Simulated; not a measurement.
Steps from a short run of molecular dynamics on a 1×1×1 supercell (6 atoms) of SiO2 (I-42d), relaxed with r2SCAN; forces from PBEsol, 4×4×4 mesh, Fermi-Dirac smearing of 0.052 eV, a Nosé-Hoover thermostat at fixed volume, set at 600 K. Classical nuclei, no spin polarisation; a few dozen steps show the first response, not equilibrium.

Cell vectors in Å:
```
-2.4720  2.4720  3.6578
 2.4720 -2.4720  3.6578
 2.4720  2.4720 -3.6578
```

Problem. At 12 fs the positions in Å are
```
Si  -0.020  -0.005   0.015
Si   0.024   2.475   1.816
O    1.250   2.974   2.676
O    0.431   1.181   0.979
O   -1.221   2.069   2.750
O   -0.467   3.666   0.908
```
What are the forces, and how far does the free energy (smearing included) lie above that of step 0, with the atoms on their sites?

Solution. 21.7 meV an atom; forces in eV/Å:
```
Si   0.085  -0.298  -1.032
Si  -0.964  -0.676   0.639
O    1.510   0.099   1.384
O    0.394  -0.043  -0.140
O   -0.482  -0.371   0.509
O   -0.543   1.289  -1.360
```

Problem. At 18 fs the positions in Å are
```
Si  -0.031  -0.013   0.005
Si   0.018   2.459   1.819
O    1.316   2.987   2.693
O    0.414   1.149   1.005
O   -1.234   2.100   2.771
O   -0.475   3.697   0.854
```
What are the forces, and how far does the free energy (smearing included) lie above that of step 0, with the atoms on their sites?

Solution. 32.3 meV an atom; forces in eV/Å:
```
Si   1.110   0.727  -0.341
Si  -0.154   1.177   0.563
O   -2.162   0.149  -1.326
O    0.480   0.671   0.319
O    1.095  -0.448  -0.482
O   -0.370  -2.277   1.267
```

Problem. At 24 fs the positions in Å are
```
Si  -0.028  -0.014  -0.008
Si   0.010   2.457   1.829
O    1.340   3.004   2.685
O    0.408   1.130   1.037
O   -1.224   2.121   2.784
O   -0.492   3.684   0.824
```
What are the forces, and how far does the free energy (smearing included) lie above that of step 0, with the atoms on their sites?

Solution. 42.8 meV an atom; forces in eV/Å:
```
Si   0.974   0.760   0.732
Si   0.521   1.542  -0.029
O   -2.907   0.192  -1.843
O    0.369   0.530   0.161
O    1.198  -0.591  -0.450
O   -0.155  -2.432   1.429
```

Problem. At 36 fs the positions in Å are
```
Si  -0.008   0.003  -0.009
Si   0.015   2.495   1.837
O    1.271   3.042   2.603
O    0.413   1.110   1.098
O   -1.169   2.122   2.808
O   -0.529   3.569   0.807
```
What are the forces, and how far does the free energy (smearing included) lie above that of step 0, with the atoms on their sites?

Solution. 47.1 meV an atom; forces in eV/Å:
```
Si  -1.233  -0.408   0.427
Si  -0.235  -1.073  -1.024
O    2.647   0.005   2.206
O   -0.098  -0.327  -0.639
O   -1.113  -0.564   0.962
O    0.032   2.367  -1.931
```

Problem. At 48 fs the positions in Å are
```
Si  -0.033   0.007   0.011
Si   0.015   2.503   1.808
O    1.338   3.074   2.647
O    0.414   1.081   1.121
O   -1.162   2.083   2.881
O   -0.559   3.583   0.684
```
What are the forces, and how far does the free energy (smearing included) lie above that of step 0, with the atoms on their sites?

Solution. 33.2 meV an atom; forces in eV/Å:
```
Si   0.492   0.048  -0.336
Si  -0.346  -0.055   0.623
O   -1.329  -0.175  -0.803
O   -0.081   0.856   0.160
O    1.003   0.413  -1.048
O    0.262  -1.086   1.404
```

Problem. At 54 fs the positions in Å are
```
Si  -0.046   0.007   0.017
Si   0.007   2.500   1.800
O    1.362   3.085   2.668
O    0.411   1.088   1.133
O   -1.137   2.070   2.894
O   -0.567   3.583   0.643
```
What are the forces, and how far does the free energy (smearing included) lie above that of step 0, with the atoms on their sites?

Solution. 62.7 meV an atom; forces in eV/Å:
```
Si   1.884   0.315  -0.380
Si   0.065   0.624   0.975
O   -2.547  -0.018  -1.899
O    0.033   0.285  -0.235
O    0.312   0.749  -0.699
O    0.253  -1.956   2.238
```

The PBEsol dynamics run behind this (6 atoms in its input) took 31 s of wall time on 4 threads of Arm Neoverse V1, with a peak memory of 0.4 GiB. The command was `dft run input.yaml --threads 4 --pin off --max-ram 5529MiB --backend cpu --events-out ev --progress --plain --runs-dir out`. The host was shared with other jobs. The program was a development build.
